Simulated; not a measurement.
## AlPO4: 17O NMR of the central transition

Cell: a computed structure from the Materials Project (it need not be an observed phase), atoms as given.

Space group R-3:H (No. 148); a = 13.7857, c = 14.8864 Å, γ = 120.00°.

| site | Wyckoff | site symmetry | x | y | z |
| --- | --- | --- | --- | --- | --- |
| Al | 18f | 1 | 0.1037 | 0.4399 | 0.5631 |
| P | 18f | 1 | 0.6701 | 0.5625 | 0.4411 |
| O13 | 18f | 1 | 0.3571 | 0.0102 | 0.4997 |
| O15 | 18f | 1 | 0.0763 | 0.6702 | 0.6571 |
| O16 | 18f | 1 | 0.7812 | 0.5718 | 0.4656 |
| O17 | 18f | 1 | 0.8910 | 0.8008 | 0.1241 |

One atom of each set is listed; the run and its k-mesh use a cell of 36 atoms with edges of 9.38, 9.38, 9.38 Å.

The numbers come from a DFT calculation (r2SCAN, plane waves and PAW, scalar-relativistic, 500 eV cutoff, Γ-centred 3×3×3 k-points, Fermi–Dirac smearing 0.02 eV).

17O has I = 5/2 and Q = -25.58 mb (Pyykkö 2018); at 7.05 T its Larmor frequency is ν₀ = 40.7 MHz. Only the quadrupole interaction is simulated: positions count from each site's isotropic chemical shift, and shift anisotropy, dipolar and J coupling are left out.

(1) Give C_Q, η, the quadrupolar product P_Q = |C_Q|(1 + η²/3)^½, the second-order isotropic shift and the breadth of the pattern (static powder) for each O site.

## Answers

(1) 

```json
{"site": "O13", "first shell": "1 P at 1.52 Å, 1 Al at 1.73 Å, angle 146°", "C_Q (MHz)": "-6.54", "η": "0.10", "P_Q (MHz)": "6.55", "δ_QIS (ppm)": "-155", "breadth (kHz)": "35.8"}
{"site": "O15", "first shell": "1 P at 1.52 Å, 1 Al at 1.74 Å, angle 149°", "C_Q (MHz)": "-6.48", "η": "0.09", "P_Q (MHz)": "6.48", "δ_QIS (ppm)": "-152", "breadth (kHz)": "34.8"}
{"site": "O16", "first shell": "1 P at 1.52 Å, 1 Al at 1.73 Å, angle 150°", "C_Q (MHz)": "-6.58", "η": "0.10", "P_Q (MHz)": "6.59", "δ_QIS (ppm)": "-157", "breadth (kHz)": "36.3"}
{"site": "O17", "first shell": "1 P at 1.53 Å, 1 Al at 1.74 Å, angle 149°", "C_Q (MHz)": "-6.43", "η": "0.06", "P_Q (MHz)": "6.43", "δ_QIS (ppm)": "-150", "breadth (kHz)": "33.5"}
```

δ_QIS = −(ν_Q²/30ν₀²)[I(I+1) − 3/4](1 + η²/3) × 10⁶ ppm with ν_Q = 3|C_Q|/[2I(2I−1)]; it falls as 1/B₀² in ppm, and the breadth as 1/B₀ in kHz.

At O13, O15, O16 and O17 V_zz points along the shorter of its two bonds, to P (within 8°) in each case.

Cost: the run behind this (36 atoms in its input) took 2.5 min of wall time on one thread of Intel Xeon Platinum 8375C (Ice Lake). Command: `dft run input.yaml --threads 1 --pin off --max-ram 2560MiB --backend cpu --events-out ev --progress --plain --runs-dir out`. The host was shared, and the program was a development build.
